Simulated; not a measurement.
## NbAs: the effect of functional

The system is NbAs.

```
Nb As
1.0
    -1.69062    1.69062    5.72078
     1.69062   -1.69062    5.72078
     1.69062    1.69062   -5.72078
Nb As
2 2
Direct
  0.50000 0.00000 0.50000
  0.75000 0.75000 0.00000
  0.91600 0.41600 0.50000
  0.16600 0.16600 0.00000
```

The cell isn't the ideal one: volume scaled by 0.94.

Alike in all runs:

| Property | Result |
| --- | --- |
| Program | unnamed code |
| Task | single point |
| Potentials or basis | all-electron LAPW, scalar-relativistic |
| Basis error allowed | 0.002 eV/atom |
| k mesh | 11 × 11 × 11 |
| Occupations | fermi-dirac, width 0.05 eV |
| Spin | no spin polarisation |

```csv
functional,cutoff,gap on the mesh (eV),pressure (GPa),largest force (eV/Å)
LDA,258 eV (chosen from the basis error),0.03,6.0,0.36
PBEsol,259 eV (chosen from the basis error),0.03,9.6,0.37
r2SCAN,259 eV (chosen from the basis error),?,?,?
```

Question: What does the run with functional r2SCAN give?

Answer: gap on the mesh none; pressure 14.7 GPa; largest force 0.37 eV/Å.

Caveats: an odd mesh through Γ misses points on the zone boundary, where band edges often lie (some runs).

A gap of «none» marks a metal or a gap under the smearing width.

Runs at the PBE level aren't shown here.

Wall time of the runs with 4 atoms in the input: PBEsol single point, 2.7 min; LDA single point, 2.7 min; r2SCAN single point, 2.7 min. They ran on 2 threads of Arm Neoverse V1. The times give a sense of scale, and aren't a controlled comparison. The hosts were shared with other jobs. The program was a development build.
